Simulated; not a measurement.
The elements of this relaxed crystal are hidden behind letters.

```
lattice vectors (Å)
   3.0593    0.0000    0.0000
   0.0000    3.0593    0.0000
   0.0000    0.0000    3.4162
fractional positions
X 0.5000 0.5000 0.5000
Z 0.0000 0.0000 0.0000
```

Theory: DFT PBE, scalar-relativistic, plane waves, PAW. The final run on the 2-atom cell used 420 eV, a Γ-centred 18×18×16 mesh, 0.10 eV smearing and no spin polarisation.

| Item | Value |
| --- | --- |
| Space group | P4/mmm (No. 123) |
| Conventional cell | a = 3.059 Å, c = 3.416 Å |
| Volume per atom | 15.99 Å³ |
| Density | 14.65 g/cm³ |
| Energy over the elements | −0.31 eV/atom |
| Gap on the 18×18×16 mesh of the 2-atom cell | 0 eV (a metal) |

Energies are uncorrected and count from the elements' standard states at the same level.

Question: X is a d-block element of period 6 and Z is a d-block element of period 5. Which elements are they?

Answer: X = Ta, Z = Ru, so the formula is TaRu, here in the tetragonally distorted caesium chloride type. Density times volume gives a mean mass of 14.65 × 15.99/1.6605 = 141.1 u per atom, and this set has 141.0 u. Ta has 8 Ru at 2.76 Å, 4 Ta at 3.06 Å and 2 Ta at 3.42 Å; Ru is surrounded by 8 Ta at 2.76 Å, 4 Ru at 3.06 Å and 2 Ru at 3.42 Å. Other sets within the hints have nearly the same mass, so mass alone doesn't settle it; this one was computed.

These runs have no spin–orbit coupling, which can matter for Ta. A later test with randomly moved atoms came back to the same energy, though modes that don't fit the test's cell weren't probed.

Wall times with 2 atoms in the input, where recorded: PBE single point (2 runs), 1.8 to 5.5 s each; PBE cell relaxation, 1.9 min. They ran on one thread of Intel Xeon at 2.7 GHz. Launch command: `dft run input.yaml --threads 1 --pin off --max-ram 2560MiB --backend cpu --events-out ev --progress --plain --runs-dir out`. Each time covers all that its run computed. The hosts were shared, and the program was a development build.
